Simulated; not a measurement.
# Z2 indices of BaSn₂ — the program, plane waves and PAW

Space group P-3m1 (No. 164), 3 atoms in the cell of the first input below: a = 4.652 Å, b = 4.652 Å, c = 5.546 Å, α = 90.00°, β = 90.00°, γ = 120.00°.

The structure is a measured one, not always of the ambient phase, taken without relaxation (pressure -0.2 GPa with this functional, without spin–orbit coupling). Functional: PBEsol.

Input:

```yaml
crystal:
  lattice:
    - [4.6519996405, 0.0, 0.0]
    - [-2.3259998203, 4.0287498671, 0.0]
    - [0.0, 0.0, 5.5459996635]
  atoms:
    - { symbol: Ba, position: [0.0, 0.0, 0.5] }
    - { symbol: Sn, position: [0.6666666667, 0.3333333333, 0.89694] }
    - { symbol: Sn, position: [0.3333333333, 0.6666666667, 0.10306] }
basis:
  ecutwfc: 420
  ecutrho_ratio: 4
kpoints:
  mp_grid: { grid: [6, 6, 4] }
hamiltonian:
  xc: pbesol
scf:
  occupations: { method: gaussian, width: 0.05 }
output:
  forces: true
  stress: true
  eigenvalues: true
  populations: true
  topological_invariants: true
magnetization:
  noncollinear: true
  spin_orbit: true
```

```bash
dft run input.yaml --threads 4 --pin off --max-ram 9216MiB --backend cpu --events-out ev --progress --plain --runs-dir out
```

Time: 3.4 min on 4 threads of Arm Neoverse V2, with other jobs on the host, peak memory 1.7 GiB.

Without spin–orbit coupling the gap on a 8×8×6 mesh is 0.00 eV (the bands touch or overlap there). With it, in a separate run (self-consistent on 6×6×6, bands on 10×10×8), the bands overlap in energy by 0.15 eV (an overlap on a mesh is a lower bound, as the extrema may lie between its points). The indices are those of the lowest 38 bands, and their direct separation from the next band is open.

Odd-parity bands among them at the eight time-reversal-invariant momenta (inversion centre at 0.000 0.000 0.000):

```csv
k,odd bands
0.0 0.0 0.0,18
0.0 0.0 0.5,16
0.0 0.5 0.0,22
0.0 0.5 0.5,18
0.5 0.0 0.0,22
0.5 0.0 0.5,18
0.5 0.5 0.0,22
0.5 0.5 0.5,18
```

Q: What are the Z2 indices by the rule of Fu and Kane?

A: Each Kramers pair counts once, so δ = (−1)^(odd bands / 2): −, +, −, −, −, −, −, −. The product of all eight gives ν0, the products over the planes k_i = 1/2 the weak indices: (1;001). The Wilson-loop planes give (1;001).

Q: The cell is scaled in volume by 0.96 and 1.05 with the atoms carried along. Do the indices change?

A: No.

| volume ratio | pressure with spin–orbit coupling (GPa) | smallest direct separation sampled (eV) | at k | separation | Z2 |
| --- | --- | --- | --- | --- | --- |
| 0.96 | 1.5 | 0.052 | 0.00 0.11 0.34 | open | (1;001) |
| 1.00 | -0.2 | 0.056 | 0.11 0.89 0.33 | open | (1;001) |
| 1.05 | -1.8 | 0.059 | 0.12 0.88 0.31 | open | (1;001) |

Caveats: bands overlap in energy, so the bands counted are not the filled states; semilocal functionals can invert narrow gaps falsely; the k-mesh was not tested.

The strong index comes from A, the only invariant momentum where the parity product is positive. The plane k_z = 0 is therefore trivial and k_z = 1/2 is not, whereas a stack of weakly coupled quantum spin Hall layers would be non-trivial in both. Dispersion between the layers is thus essential. In the Zintl picture, Ba donates its valence electrons to a buckled Sn layer, which becomes isoelectronic with a group 15 layer rather than with neutral stanene.

The smallest sampled separations lie away from the invariant momenta. This suggests that they are spin–orbit gaps along a former nodal line, not the inversion energy at A, which would fit their weak response to volume. The negative indirect gap disagrees with the usual picture of BaSn₂ as a strong topological insulator with a full bulk gap, probably because PBEsol places the valence and conduction bands too close together. Uniform scaling leaves open how the inversion responds to a change in c/a, which alters the interlayer coupling more directly.
